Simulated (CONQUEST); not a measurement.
TiS2 under changes of volume

One of the cells (19.139 Å³/atom); the others are scaled copies at fixed shape and fractional positions:

```
Ti S
1.0
     3.41200    0.00000    0.00000
     0.00000    5.69500    0.00000
     0.00000    0.00000    5.90976
Ti S
2 4
Direct
  0.00000 0.00000 0.00000
  0.50000 0.00000 0.50000
  0.00000 0.75000 0.33333
  0.50000 0.75000 0.83333
  0.00000 0.25000 0.66667
  0.50000 0.25000 0.16667
```

```yaml
Program: CONQUEST 1.3
Functional: PBEint
Potentials_or_basis: PseudoDojo NC PBEsol, SZ, grid of 32 × 60 × 60 points
k_mesh: 7 × 4 × 4
Occupations: fermi-dirac, width 0.027 eV
Spin: collinear spin, random start
Starting_moments: "[0.21, 0.82, 0.0, 0.0, 0.0, 0.0] μB"
```

```tsv
volume (Å³/atom)	energy over the lowest point (meV/atom)	pressure (GPa)	largest force (eV/Å)
17.991	45.71	10.1	0.841
18.374	25.03	7.2	0.542
18.756	10.97	4.7	0.271
19.139	2.73	2.2	0.012
19.522	0.00	0.1	0.223
19.905	?	?	?
20.287	8.24	-3.4	0.644
```

Question: What does the run at 19.905 Å³/atom give?

Answer: Energy over the lowest point 2.01 meV/atom; pressure -1.8 GPa; largest force 0.444 eV/Å.

Worked out: A Birch-Murnaghan fit of order 3 (a polynomial in V^(-2/3)) to the other rows has its minimum at 19.55 Å³/atom with B0 = V·E''(V) = 102 GPa and B' = 4.4 at fixed shape and positions, which overstates the stiffness. It gives 1.95 meV/atom at 19.905 Å³/atom, against the run's 2.01, and -dE/dV = -1.8 GPa, against -1.8.

Energies are extrapolated to zero smearing.

Caveats: the potentials were made for another functional, which shifts forces and pressure; the atomic basis is small; the basis of atomic orbitals isn't converged, which shifts pressures, moduli and gaps.

Timing: 7 timed runs behind this (PBEint equation of state) took 68 s to 1.7 min of wall time each (median 86 s), on one thread of Intel Xeon Platinum 8375C (Ice Lake). Launch command: `Conquest`. The hosts were shared with other jobs, which can slow a run.
